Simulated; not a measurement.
Space group Cmcm (No. 63). a = 4.473 Å, b = 10.660 Å, c = 3.862 Å, α = 90.00°, β = 90.00°, γ = 90.00°
```csv
atom,site,symmetry,x,y,z
Ca,4c,m2m,0.0000,0.3605,0.7500
Si,4c,m2m,0.0000,0.0692,0.7500
```

Equation of state of this CaSi structure (not necessarily the ground state), with shape and atoms relaxed at each volume where symmetry leaves them free. It has no gap at any of these volumes. All numbers below come from DFT PBEsol, scalar-relativistic, plane waves, PAW.

Cutoff 420 eV; k points 10×10×12 on the computed 4-atom cell (Γ-centred); Gaussian smearing, width 0.10 eV; no spin polarisation.

```tsv
V (Å³/atom)	E − E(largest V) (meV/atom)	P (GPa)
21.637	2.96	3.97
22.327	-9.39	1.83
23.018	-13.19	-0.01
23.708	-9.70	-1.57
24.399	0.00	-2.90
```

Fit a third-order Birch–Murnaghan equation to E(V).

V0 = 23.01 Å³/atom, B0 = 56 GPa, B0' = 4.3.

Cost: 5 of the runs behind this (inputs of 4 atoms) needed 81 to 96 s of wall time each (median 83 s), on one thread of Arm Neoverse V1 or Arm Neoverse V2. The hosts were shared, so the times are rough. The program was a development build.
